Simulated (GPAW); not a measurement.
## BN: equation of state with r2SCAN

Crystal: BN.

```
CELL_PARAMETERS angstrom
1.25112 0.72234 3.37293
-1.25112 0.72234 3.37293
0.00000 -1.44467 3.37293
ATOMIC_POSITIONS crystal
N 0.66724 0.66724 0.66724
B 0.00033 0.00033 0.00033
```

The cell is a database's computed one.

```yaml
Program: GPAW 26.7.0
Task: equation of state
Functional: r2SCAN
Potentials_or_basis: GPAW PAW data sets (gpaw-data 1.2.1)
Cutoff: 800 eV
Basis: pw
k_mesh: 10 × 10 × 10
Occupations: fermi-dirac, width 0.05 eV
Spin: no spin polarisation
```

- Equilibrium volume: 9.14 Å³/atom (rough: see the caveat)
- Bulk modulus at fixed shape and positions: 244 GPa (rough)

Energy against volume, from the lowest point:
| volume (Å³/atom) | energy (meV/atom) |
| --- | --- |
| 8.596 | 26.87 |
| 8.779 | 11.41 |
| 8.962 | 2.62 |
| 9.145 | 0.00 |
| 9.328 | 2.93 |
| 9.510 | 10.91 |
| 9.693 | 23.51 |

Run time: 2.9 min on 4 MPI ranks on Arm Neoverse V2 (shared host), peak memory 0.3 GiB a rank.

Caveat: the cell was scaled at fixed shape and fractional positions, which overstates the stiffness of a crystal with free parameters, most of all of layers and chains; the PAW data sets were made with another functional, which shifts forces and pressure a little; the program warned that so skewed a cell can give wrong results.
